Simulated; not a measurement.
## InP and a variant

Base: an entry of the Crystallography Open Database (COD), whose atoms a relaxation with PBE at fixed cell left in place.

```yaml
crystal:
  lattice:
    - [0.00000, 2.93435, 2.93435]
    - [2.93435, 0.00000, 2.93435]
    - [2.93435, 2.93435, 0.00000]
  atoms:
    - { symbol: In, position: [0.00000, 0.00000, 0.00000] }
    - { symbol: P, position: [0.25000, 0.25000, 0.25000] }
```

Atoms are numbered from 1 in the order listed; like atoms form one site, named after its first atom.

Level of theory: DFT, PBE, plane waves and PAW, scalar-relativistic, 420 eV cutoff, Γ-centred 13×13×13 k-points, Fermi–Dirac smearing 0.02 eV.

Question: Variant: z stretched by 2 %, ions relaxed. What happens to the gradients (10²¹ V/m²)?

Answer: 

| site | atoms | V_zz base | η base | V_zz variant | η variant |
| --- | --- | --- | --- | --- | --- |
| In | 1 | 0.00 | – | -0.77 | 0.00 |
| P | 2 | 0.00 | – | 0.26 | 0.00 |

The largest change of V_zz is on In, from 0.00 to -0.77.

For the variant: Without spin–orbit coupling (the program notes it for In) the gradients can shift by some per cent, and by up to a factor of two, as the program warns.

Run times: of two timed runs behind this (inputs of 2 atoms), the shorter took 7.4 s of wall time and the longer 15 s, on one thread of Intel Xeon Platinum 8488C (Sapphire Rapids). The hosts were shared with other jobs. The program was a development build.
